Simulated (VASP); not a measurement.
A run of VASP 6.6.1 is set up as follows.

Contents of INCAR:

```
SYSTEM = SrAlSi
PREC     = Accurate       ! precision mode
ENCUT    = 600            ! plane-wave cutoff, eV
EDIFF    = 1E-6           ! SCF threshold, eV
ISMEAR   = 1              ! smearing method
SIGMA    = 0.1            ! smearing width, eV
LREAL    = .FALSE.        ! projectors in reciprocal space
LASPH    = .TRUE.         ! aspherical terms in the spheres
NELM     = 80             ! most SCF steps
ALGO     = Normal         ! electronic algorithm
ISIF     = 3              ! what is computed and relaxed
LWAVE    = .FALSE.        ! write WAVECAR
LCHARG   = .FALSE.        ! write CHGCAR
GGA      = PS             ! functional
IBRION   = 2              ! ionic algorithm
NSW      = 90             ! ionic steps
EDIFFG   = -0.01          ! ionic threshold
```

Contents of KPOINTS:

```
regular mesh
0
G
  12 12 8
  0 0 0
```

File POSCAR:

```
SrAlSi
1.0
    4.2497802178      0.0000000000      0.0000000000
   -2.1248901089      3.6804176291      0.0000000000
    0.0000000000      0.0000000000      4.7794960900
Sr Al Si
1 1 1
Direct
    0.0000000000      0.0000000000      0.0000000000
    0.6666666700      0.3333333300      0.5000000000
    0.3333333300      0.6666666700      0.5000000000
```

Potentials or basis: VASP PAW PBE potentials, release 64 (Sr_sv, Al, Si).

Launch:

```sh
$ cat potpaw_PBE.64/Sr_sv/POTCAR potpaw_PBE.64/Al/POTCAR potpaw_PBE.64/Si/POTCAR > POTCAR
$ mpirun -np 1 vasp_std > vasp.out
```

**Question.** Predict the relaxed cell.

**Answer.** a = 4.244 Å, b = 4.244 Å, c = 4.650 Å, α = 90.00°, β = 90.00°, γ = 120.00°.

**Question.** What does it give for the space group after relaxing (to 0.05 Å)?

**Answer.** P-6m2 (No. 187).

Final structure:
```
CELL_PARAMETERS angstrom
4.24365 0.00000 0.00000
-2.12183 3.67511 0.00000
0.00000 0.00000 4.64977
ATOMIC_POSITIONS crystal
Sr 0.00000 0.00000 0.00000
Al 0.66667 0.33333 0.50000
Si 0.33333 0.66667 0.50000
```

Run time: the PBEsol cell relaxation behind this (3 atoms in its input) took 2.5 min of wall time on one MPI rank of Intel Xeon Platinum 8488C (Sapphire Rapids). The host was shared, so the time is rough.
